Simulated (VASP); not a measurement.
# SiO2 (P3_221) in VASP: further runs

The runs below take SiO2 through equation of state, with r2SCAN.

Everything below comes from runs of VASP 6.6.1. Logs are shortened: lines on timing, memory, paths and dates and some standing lists are left out, and cuts for length are marked.

### Step 1. The structure

It takes space group P3_221 (No. 154, trigonal). Conventional cell: a = 4.917 Å, b = 4.917 Å, c = 5.432 Å, α = 90.00°, β = 90.00°, γ = 120.00°. Around Si (site symmetry 2) lie 4 O at 1.61 to 1.62 Å. O (site symmetry 1) is surrounded by 2 Si at 1.61 to 1.62 Å.

The cell comes from a database or a generator and needn't be the stable form of this composition.

### Step 2. Equation of state, r2SCAN, 12.13 Å³/atom (a relaxed cell with its volume scaled by 0.96)

Contents of INCAR:

```
PREC     = Accurate       # precision mode
ENCUT    = 520            # plane-wave cutoff, eV
EDIFF    = 1E-6           # SCF threshold, eV
ISMEAR   = 0              # smearing method
SIGMA    = 0.02           # smearing width, eV
LREAL    = False          # projectors in reciprocal space
LASPH    = True           # aspherical terms in the spheres
NELM     = 100            # most SCF steps
ALGO     = Normal         # electronic algorithm
ISIF     = 2              # what is computed and relaxed
LWAVE    = False          # write WAVECAR
LCHARG   = False          # write CHGCAR
METAGGA  = R2SCAN         # meta-GGA
LMIXTAU  = True         
KPAR     = 4
```

Contents of KPOINTS:

```
Automatic mesh
0
Gamma
  6 6 4
```

Contents of POSCAR:

```
SiO2                                    
1.0
    4.8501096915      0.0000000000      0.0000000000
   -2.4250548458      4.2003182040      0.0000000000
    0.0000000000      0.0000000000      5.3582159100
  Si              O             
     3     6
Direct
     0.4687982299999973    0.0000000000000000    0.6666666667000030
     0.5312017700000027    0.5312017700000027    0.0000000000000000
     0.0000000000000000    0.4687982299999973    0.3333333332999970
     0.7314397900000031    0.1445383599999985    0.4521804000000031
     0.8554616400000015    0.5869014299999975    0.1188470666999990
     0.4130985700000025    0.2685602099999969    0.7855137333000002
     0.2685602099999969    0.4130985700000025    0.2144862666999998
     0.5869014299999975    0.8554616400000015    0.8811529333000010
     0.1445383599999985    0.7314397900000031    0.5478195999999969
```

Potentials or basis: VASP PAW PBE potentials, release 64 (Si, O).

The run is started by

```bash
$ cat potpaw_PBE.64/Si/POTCAR potpaw_PBE.64/O/POTCAR > POTCAR
$ mpirun -np 4 vasp_std > vasp.out
```

OUTCAR:

```text
PREC = Accurate
   ENCUT = 520
   EDIFF = 1E-6
   ISMEAR = 0
   LREAL = False
   LASPH = True
   NELM = 100
   ISIF = 2
   METAGGA = R2SCAN

 ion  position               nearest neighbor table
   1  0.469  0.000  0.667-   6 1.59   9 1.59   8 1.59   4 1.59   2 3.02   2 3.02   3 3.02   3 3.02

   2  0.531  0.531  0.000-   5 1.59   8 1.59   7 1.59   6 1.59   3 3.02   3 3.02   1 3.02   1 3.02

   3  0.000  0.469  0.333-   7 1.59   4 1.59   5 1.59   9 1.59   2 3.02   2 3.02   1 3.02   1 3.02

   4  0.731  0.145  0.452-   3 1.59   1 1.59
   5  0.855  0.587  0.119-   2 1.59   3 1.59
   6  0.413  0.269  0.786-   1 1.59   2 1.59
   7  0.269  0.413  0.214-   3 1.59   2 1.59
   8  0.587  0.855  0.881-   2 1.59   1 1.59
   9  0.145  0.731  0.548-   1 1.59   3 1.59

  LATTYP: Found a hexagonal cell.
 ALAT       =     4.8501096915
 C/A-ratio  =     1.1047617994

  Lattice vectors:

 A1 = (   4.8501096915,   0.0000000000,   0.0000000000)
 A2 = (  -2.4250548458,   4.2003182040,   0.0000000000)
 A3 = (   0.0000000000,   0.0000000000,   5.3582159100)

Analysis of symmetry for initial positions (statically):
=====================================================================
 Subroutine PRICEL returns:
 Original cell was already a primitive cell.

 Routine SETGRP: Setting up the symmetry group for a
 hexagonal supercell.

 Subroutine GETGRP returns: Found  6 space group operations
 (whereof  2 operations were pure point group operations)
 out of a pool of 24 trial point group operations.

The static configuration has the point symmetry C_2 .
 The point group associated with its full space group is D_3 .

Analysis of symmetry for dynamics (positions and initial velocities):
=====================================================================
 Subroutine PRICEL returns:
 Original cell was already a primitive cell.

 Routine SETGRP: Setting up the symmetry group for a
 hexagonal supercell.

 Subroutine GETGRP returns: Found  6 space group operations
 (whereof  2 operations were pure point group operations)
 out of a pool of 24 trial point group operations.

The dynamic configuration has the point symmetry C_2 .
 The point group associated with its full space group is D_3 .

 Subroutine INISYM returns: Found  6 space group operations
 (whereof  2 operations are pure point group operations),
 and found     1 'primitive' translations

----------------------------------------------------------------------------------------

                                     Primitive cell

  volume of cell :     109.1576

  direct lattice vectors                    reciprocal lattice vectors
     4.850109692  0.000000000  0.000000000     0.206180904  0.119038600  0.000000000
    -2.425054846  4.200318204  0.000000000     0.000000000  0.238077201  0.000000000
     0.000000000  0.000000000  5.358215910     0.000000000  0.000000000  0.186629284

  length of vectors
     4.850109692  4.850109692  5.358215910     0.238077201  0.238077201  0.186629284

  position of ions in fractional coordinates (direct lattice)
     0.468798230  0.000000000  0.666666667
     0.531201770  0.531201770  0.000000000
     0.000000000  0.468798230  0.333333333
     0.731439790  0.144538360  0.452180400
     0.855461640  0.586901430  0.118847067
     0.413098570  0.268560210  0.785513733
     0.268560210  0.413098570  0.214486267
     0.586901430  0.855461640  0.881152933
     0.144538360  0.731439790  0.547819600

  ion indices of the primitive-cell ions
   primitive index   ion index
                 1           1
                 2           2
                 3           3
                 4           4
                 5           5
                 6           6
                 7           7
                 8           8
                 9           9

----------------------------------------------------------------------------------------

 KPOINTS: Automatic mesh

Automatic generation of k-mesh.
 Grid dimensions read from file:
 generate k-points for:    6    6    4

 Generating k-lattice:

  Cartesian coordinates                     Fractional coordinates (reciprocal lattice)
     0.034363484  0.019839767  0.000000000     0.166666667  0.000000000  0.000000000
     0.000000000  0.039679533  0.000000000     0.000000000  0.166666667  0.000000000
     0.000000000  0.000000000  0.046657321     0.000000000  0.000000000  0.250000000

  Length of vectors
     0.039679533  0.039679533  0.046657321

  Shift w.r.t. Gamma in fractional coordinates (k-lattice)
     0.000000000  0.000000000  0.000000000

 Subroutine IBZKPT returns following result:
 ===========================================

 Found     24 irreducible k-points:

 Following reciprocal coordinates:
            Coordinates               Weight
  0.000000  0.000000  0.000000      1.000000
  0.166667  0.000000  0.000000      6.000000
  0.333333  0.000000  0.000000      6.000000
  0.500000  0.000000  0.000000      3.000000
  0.166667  0.166667  0.000000      6.000000
  0.333333  0.166667  0.000000     12.000000
[... 16 lines left out ...]
  0.333333  0.166667  0.500000     12.000000
  0.333333  0.333333  0.500000      2.000000
   k-points           NKPTS =     24   k-points in BZ     NKDIM =     24   number of bands    NBANDS=     29
   number of dos      NEDOS =    301   number of ions     NIONS =      9
   total plane-waves  NPLWV =  51840
   dimension x,y,z NGX =    36 NGY =   36 NGZ =   40
   dimension x,y,z NGXF=    72 NGYF=   72 NGZF=   80
   ions per type =               3   6
   NGX,Y,Z   is equivalent  to a cutoff of  12.34, 12.34, 12.41 a.u.
   NGXF,Y,Z  is equivalent  to a cutoff of  24.68, 24.68, 24.82 a.u.
 SYSTEM =  unknown system
   PREC   = accura    normal or accurate (medium, high low for compatibility)
   ISTART =      0    job   : 0-new  1-cont  2-samecut
   ICHARG =      2    charge: 1-file 2-atom 10-const
   ISPIN  =      1    spin polarized calculation?
   LNONCOLLINEAR =      F non collinear calculations
   LSORBIT =      F    spin-orbit coupling
   LASPH  =      T    aspherical Exc in radial PAW
   ENCUT  =  520.0 eV  38.22 Ry    6.18 a.u.   9.02  9.02  9.96*2*pi/ulx,y,z
   NELM   =    100;   NELMIN=  2; NELMDL= -5     # of ELM steps
   EDIFF  = 0.1E-05   stopping-criterion for ELM
   LREAL  =      F    real-space projection
   EDIFFG = 0.1E-04   stopping-criterion for IOM
   NSW    =      0    number of steps for IOM
   IBRION =     -1    ionic relax: 0-MD 1-quasi-New 2-CG
   NFREE  =      0    steps in history (QN), initial steepest desc. (CG)
   ISIF   =      2    stress and relaxation
   ISYM   =      2    0-nonsym 1-usesym 2-fastsym
   POTIM  = 0.5000    time-step for ionic-motion
   TEBEG  =    0.0;   TEEND  =   0.0 temperature during run
   PSTRESS=    0.0 pullay stress
   NELECT =      48.0000    total number of electrons
   NUPDOWN=      -1.0000    fix difference up-down
   EMIN   =  10.00;   EMAX   =-10.00  energy-range for DOS
   EFERMI =   0.00;   METHOD = LEGACY
   ISMEAR =     0;   SIGMA  =   0.02  broadening in eV -4-tet -1-fermi 0-gaus
   EFERMI_NEDOS =   21; number of points for ismear=-14 and -15
   IALGO  =     38    algorithm
   IMIX   =      4    mixing-type and parameters
     AMIX     =   0.40;   BMIX     =  1.00
     AMIX_MAG =   1.60;   BMIX_MAG =  1.00
  volume/ion in A,a.u.               =      12.13        81.85
  Fermi-wavevector in a.u.,A,eV,Ry     =   1.244908  2.352535 21.086254  1.549796
  Thomas-Fermi vector in A             =   2.379154
   LORBIT       =      0    0 simple, 1 ext, 2 COOP (PROOUT), +10 PAW based schemes
   METAGGA = R2SCAN    functional components
   LHFCALC =     F    Hartree Fock is set to
   AEXX    =    0.0000 exact exchange contribution
   IVDW    =     0    specifies the selected vdW correction
   LEPSILON=     F    determine dielectric tensor
   LRPA    =     F    only Hartree local field effects (RPA)
 non-spin polarized calculation
 Gauss-broadening in eV      SIGMA  =   0.02
  energy-cutoff  :      520.00
  volume of cell :      109.16
 maximum number of plane-waves:      2976
   NGX = 17   NGY = 17   NGZ = 19

 number of electron      47.9999990 magnetization

 Free energy of the ion-electron system (eV)
  ---------------------------------------------------
  ext. energy  EPLUGINS =         0.00000000
  ---------------------------------------------------
  free energy    TOTEN  =       -89.29101558 eV

  energy without entropy =      -89.29101558  energy(sigma->0) =      -89.29101558

 E-fermi :   1.0548     XC(G=0):  -9.8811

 val. band max:        0.9040904320   @ k =   0.3333   0.3333   0.0000
 cond. band min:       7.7881222393   @ k =   0.0000   0.0000   0.0000
 fundamental gap:      6.8840318072
 Fermi energy:         1.0548374438

 k-point     1 :       0.0000    0.0000    0.0000
  band No.  band energies     occupation
      1     -19.7124      2.00000
      2     -18.1304      2.00000
      3     -18.1304      2.00000
      4     -17.4620      2.00000
      5     -17.4323      2.00000
      6     -17.4323      2.00000
[... 21 lines left out ...]
     28      11.7520      0.00000
     29      11.7520      0.00000

 k-point     2 :       0.1667    0.0000    0.0000
  band No.  band energies     occupation
      1     -19.6266      2.00000
      2     -18.2219      2.00000
      3     -18.1168      2.00000
      4     -17.4936      2.00000
      5     -17.4512      2.00000
      6     -17.4349      2.00000
[... 21 lines left out ...]
     28      11.7960      0.00000
     29      11.8886      0.00000

 k-point     3 :       0.3333    0.0000    0.0000
  band No.  band energies     occupation
      1     -19.3964      2.00000
      2     -18.4819      2.00000
      3     -18.0874      2.00000
      4     -17.5298      2.00000
      5     -17.4833      2.00000
      6     -17.4532      2.00000
[... 638 lines left out ...]
      5     -17.4885      2.00000
      6     -17.4756      2.00000
[... 21 lines left out ...]
     28      11.8230      0.00000
     29      12.2658      0.00000

 k-point    24 :       0.3333    0.3333    0.5000
  band No.  band energies     occupation
      1     -19.0944      2.00000
      2     -18.4423      2.00000
      3     -18.4423      2.00000
      4     -17.5611      2.00000
      5     -17.4969      2.00000
      6     -17.4969      2.00000
[... 21 lines left out ...]
     28      12.0565      0.00000
     29      12.1619      0.00000

------------------------ aborting loop because EDIFF is reached ----------------------------------------

  FORCE on cell =-STRESS in cart. coord.  units (eV):
  Direction    XX          YY          ZZ          XY          YZ          ZX
  --------------------------------------------------------------------------------------
  -------------------------------------------------------------------------------------
  Total        6.2986474      6.2986474      6.2696497     -0.0000000      0.0000000      0.0000000
  in kB       92.4493620     92.4493620     92.0237434     -0.0000000      0.0000000      0.0000000
  external PRESSURE =      92.3074891 kB  Pullay stress =       0.0000000 kB

 VOLUME and BASIS-vectors are now :
 -----------------------------------------------------------------------------
  energy-cutoff  :      520.00
  volume of cell :      109.16
      direct lattice vectors                 reciprocal lattice vectors
     4.850109692  0.000000000  0.000000000     0.206180904  0.119038600  0.000000000
    -2.425054846  4.200318204  0.000000000     0.000000000  0.238077201  0.000000000
     0.000000000  0.000000000  5.358215910     0.000000000  0.000000000  0.186629284

 POSITION                                       TOTAL-FORCE (eV/Angst)
 -----------------------------------------------------------------------------------
      2.27372      0.00000      3.57214        -0.008076     -0.000000     -0.000000
      1.28819      2.23122      0.00000         0.004038      0.006994     -0.000000
     -1.13686      1.96910      1.78607         0.004038     -0.006994     -0.000000
      3.19705      0.60711      2.42288         0.177786     -0.400873     -0.260969
      2.72581      2.46517      0.63681         0.258273      0.354403     -0.260969
      1.35230      1.12804      4.20895        -0.436059      0.046470     -0.260969
      0.30076      1.73515      1.14926         0.258273     -0.354403      0.260969
      0.77199      3.59321      4.72141         0.177786      0.400873      0.260969
     -1.07275      3.07228      2.93534        -0.436059     -0.046470      0.260969
 -----------------------------------------------------------------------------------
    total drift:                               -0.000015     -0.000025      0.000001

  FREE ENERGIE OF THE ION-ELECTRON SYSTEM (eV)
  ---------------------------------------------------
  free  energy   TOTEN  =       -89.2910155768 eV

  energy  without entropy=      -89.2910155768  energy(sigma->0) =      -89.29101558
```

Wall time 43 s (4 MPI ranks of Intel Xeon 6975P-C (Granite Rapids), shared host); peak memory 0.25 GiB.

What came out:

```yaml
Free_energy: -89.2910 eV
Pressure: 9.2 GPa
Largest_force: 0.510 eV/Å
Band_gap_on_the_k_mesh: 6.88 eV, indirect (least direct gap 7.21 eV)
```

Caveat: the PAW data sets were made with another functional, which shifts forces and pressure a little.

### Step 3. Equation of state, r2SCAN, 12.38 Å³/atom (a relaxed cell with its volume scaled by 0.98)

INCAR is that of step 2.

KPOINTS is that of step 2.

POSCAR: that of step 2 with these lines changed.

```diff
@@ -2,5 +2,5 @@
 1.0
-    4.8501096915      0.0000000000      0.0000000000
-   -2.4250548458      4.2003182040      0.0000000000
-    0.0000000000      0.0000000000      5.3582159100
+    4.8835597809      0.0000000000      0.0000000000
+   -2.4417798904      4.2292868312      0.0000000000
+    0.0000000000      0.0000000000      5.3951702910
   Si              O
```

Potentials or basis: VASP PAW PBE potentials, release 64 (Si, O).

The run is started by

```bash
$ cat potpaw_PBE.64/Si/POTCAR potpaw_PBE.64/O/POTCAR > POTCAR
$ mpirun -np 4 vasp_std > vasp.out
```

It took 44 s on 4 MPI ranks of Intel Xeon 6975P-C (Granite Rapids), shared host; peak memory 0.25 GiB.

Results (log left out):

* Free energy: -89.3921 eV
* Pressure: 4.5 GPa
* Largest force: 0.252 eV/Å
* Band gap on the k mesh: 6.74 eV, indirect (least direct gap 7.06 eV)

Caveat: the PAW data sets were made with another functional, which shifts forces and pressure a little.

### Step 4. Equation of state, r2SCAN, 12.63 Å³/atom

INCAR is that of step 3.

KPOINTS is that of step 3.

POSCAR: that of step 3 with these lines changed.

```diff
@@ -2,5 +2,5 @@
 1.0
-    4.8835597809      0.0000000000      0.0000000000
-   -2.4417798904      4.2292868312      0.0000000000
-    0.0000000000      0.0000000000      5.3951702910
+    4.9165578074      0.0000000000      0.0000000000
+   -2.4582789037      4.2578639604      0.0000000000
+    0.0000000000      0.0000000000      5.4316252501
   Si              O
```

The run is started by

```bash
$ cat potpaw_PBE.64/Si/POTCAR potpaw_PBE.64/O/POTCAR > POTCAR
$ mpirun -np 4 vasp_std > vasp.out
```

Run time: 55 s. Hardware: 4 MPI ranks of Intel Xeon 6975P-C (Granite Rapids), shared host; peak memory 0.28 GiB.

It converged, with:

```
Free energy            : -89.4297 eV
Pressure               : 0.3 GPa
Largest force          : 0.020 eV/Å
Band gap on the k mesh : 6.60 eV, indirect (least direct gap 6.91 eV)
```

Caveat: the PAW data sets were made with another functional, which shifts forces and pressure a little.

### Step 5. Equation of state, r2SCAN, 12.89 Å³/atom (a relaxed cell with its volume scaled by 1.02)

INCAR is that of step 4.

KPOINTS is that of step 4.

POSCAR: that of step 4 with these lines changed.

```diff
@@ -2,5 +2,5 @@
 1.0
-    4.9165578074      0.0000000000      0.0000000000
-   -2.4582789037      4.2578639604      0.0000000000
-    0.0000000000      0.0000000000      5.4316252501
+    4.9491187418      0.0000000000      0.0000000000
+   -2.4745593709      4.2860625568      0.0000000000
+    0.0000000000      0.0000000000      5.4675973266
   Si              O
```

The run is started by

```bash
$ cat potpaw_PBE.64/Si/POTCAR potpaw_PBE.64/O/POTCAR > POTCAR
$ mpirun -np 4 vasp_std > vasp.out
```

Wall time 67 s (4 MPI ranks of Intel Xeon 6975P-C (Granite Rapids), shared host); peak memory 0.28 GiB.

The run converged. Its results:

```yaml
Free_energy: -89.4100 eV
Pressure: -3.6 GPa
Largest_force: 0.208 eV/Å
Band_gap_on_the_k_mesh: 6.46 eV, indirect (least direct gap 6.75 eV)
```

Caveat: the PAW data sets were made with another functional, which shifts forces and pressure a little.

### Step 6. Equation of state, r2SCAN, 13.14 Å³/atom (a relaxed cell with its volume scaled by 1.04)

INCAR is that of step 5.

KPOINTS is that of step 5.

POSCAR: that of step 5 with these lines changed.

```diff
@@ -2,5 +2,5 @@
 1.0
-    4.9491187418      0.0000000000      0.0000000000
-   -2.4745593709      4.2860625568      0.0000000000
-    0.0000000000      0.0000000000      5.4675973266
+    4.9812567770      0.0000000000      0.0000000000
+   -2.4906283885      4.3138949117      0.0000000000
+    0.0000000000      0.0000000000      5.5031022002
   Si              O
```

Potentials or basis: VASP PAW PBE potentials, release 64 (Si, O).

The run is started by

```bash
$ cat potpaw_PBE.64/Si/POTCAR potpaw_PBE.64/O/POTCAR > POTCAR
$ mpirun -np 4 vasp_std > vasp.out
```

It took 65 s on 4 MPI ranks of Intel Xeon 6975P-C (Granite Rapids), shared host; peak memory 0.29 GiB.

Results (log left out):

```yaml
Free_energy: -89.3380 eV
Pressure: -7.0 GPa
Largest_force: 0.412 eV/Å
Band_gap_on_the_k_mesh: 6.31 eV, indirect (least direct gap 6.59 eV)
```

Caveat: the PAW data sets were made with another functional, which shifts forces and pressure a little.

### Step 7. Equation of state, r2SCAN

No new run: the results of the series are fitted here.

What came out:

```
Equilibrium volume                        : 12.67 Å³/atom
Bulk modulus at fixed shape and positions : 200 GPa
Pressure derivative of the bulk modulus   : 3.9 (rough: it moves with the points fitted)
```

Energy against volume, from the lowest point:
| volume (Å³/atom) | energy (meV/atom) |
| --- | --- |
| 12.129 | 15.41 |
| 12.381 | 4.18 |
| 12.634 | 0.00 |
| 12.887 | 2.19 |
| 13.139 | 10.18 |

Caveat: the cell was scaled at fixed shape and fractional positions, which overstates the stiffness of a crystal with free parameters, most of all of layers and chains; the PAW data sets were made with another functional, which shifts forces and pressure a little.

### Step 8. The reference run

An earlier run on the cell as given: functional PBE; potentials or basis VASP PAW PBE potentials, release 64 (Si, O); cutoff 520 eV; k mesh 6 × 6 × 5; occupations fermi-dirac, width 0.05 eV; no spin polarisation.

* Pressure: 5.7 GPa
* Largest force: 0.280 eV/Å
* Band gap on the k mesh: 5.95 eV, indirect (least direct gap 6.25 eV)
